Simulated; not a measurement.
CdAu (Pm-3m)

Computed with an electronic-structure code, DFT PBEsol, scalar-relativistic, plane waves, PAW.

Plane waves to 420 eV, a k mesh through Γ of 12×12×12 on the computed 2-atom cell and Gaussian smearing (0.10 eV); no spin polarisation.

The structure is relaxed at this level of theory with its symmetry kept.

```cif
data_structure
_symmetry_space_group_name_H-M 'P 1'
_symmetry_Int_Tables_number 1
_cell_length_a 3.3174
_cell_length_b 3.3174
_cell_length_c 3.3174
_cell_angle_alpha 90.000
_cell_angle_beta 90.000
_cell_angle_gamma 90.000
_cell_volume 36.51
loop_
_atom_site_label
_atom_site_type_symbol
_atom_site_fract_x
_atom_site_fract_y
_atom_site_fract_z
_atom_site_occupancy
Cd1 Cd 0.50000 0.50000 0.50000 1
Au1 Au 0.00000 0.00000 0.00000 1
```

| Item | Value |
| --- | --- |
| Space group | Pm-3m (No. 221) |
| Volume per atom | 18.25 Å³ |
| Formation energy from the elements' standard states (uncorrected) | -0.186 eV/atom |
| Kohn–Sham band gap | none (metal) |
| Density of states at the Fermi level | 0.50 states/eV per cell |
| Bulk modulus | 117 GPa |
| Its pressure derivative | 5.8 |
| Bader charges (e) | Cd (1 in the cell) 0.50, Au (1 in the cell) -0.50 |

Spin-orbit coupling is left out, which matters for the bands of heavy elements.

Time and hardware: 8 of the runs behind this took 0.79 to 23 s of wall time each (median 3.4 s), on 1 to 4 threads of Arm Neoverse V1 (where recorded). Some hosts were shared with other jobs. The program was a development build.
